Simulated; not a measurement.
## AlBW: computed properties

All numbers below come from DFT PBE, scalar-relativistic, plane waves, PAW.

Settings: cutoff 420 eV, Γ-centred mesh 12×12×12 on the computed 6-atom cell, Gaussian smearing of 0.10 eV; no spin polarisation.

The structure is relaxed at this level of theory with its symmetry kept, and needn't be the ground state of this composition.

Space group Cmcm (No. 63), orthorhombic, a = 3.220 Å, b = 13.995 Å, c = 3.122 Å. Al has 1 B at 2.32 Å, 4 Al at 2.64 Å, 4 W at 2.72 Å and 1 W at 2.94 Å; B has 2 B at 1.83 Å, 1 Al at 2.32 Å and 6 W at 2.37–2.38 Å; W is surrounded by 6 B at 2.37–2.38 Å, 4 Al at 2.72 Å, 1 Al at 2.94 Å and 6 W at 2.97–3.22 Å.

```json
{
  "Volume per atom": "11.72 Å³",
  "Formation energy from the elements' standard states (uncorrected)": "-0.299 eV/atom",
  "Kohn–Sham band gap": "none (metal)",
  "Density of states at the Fermi level": "1.0 states/eV per cell",
  "Orbital (Löwdin) character within 0.5 eV of the Fermi level": "W 5d 72 %, Al 3p 12 %, B 2p 9 %",
  "Bader charge by site (e)": "Al (2 in the cell) 1.27, B (2 in the cell) -0.90, W (2 in the cell) -0.37"
}
```

Spin-orbit coupling is left out, which matters for the bands of heavy elements.

It was relaxed from a cell as deposited in COD. Löwdin shares on free-atom orbitals overweight diffuse shells.

Wall-clock times with 6 atoms in the input, where recorded: PBE cell relaxation, 2.3 min; PBE single point, 4.1 min. They ran on one thread of AMD EPYC 7R43 (Zen 3). Launch command: `dft run input.yaml --threads 1 --pin off --max-ram 2560MiB --backend cpu --events-out ev --progress --plain --runs-dir out`. The times give a sense of scale, and aren't a controlled comparison. The hosts were shared, and the program was a development build.
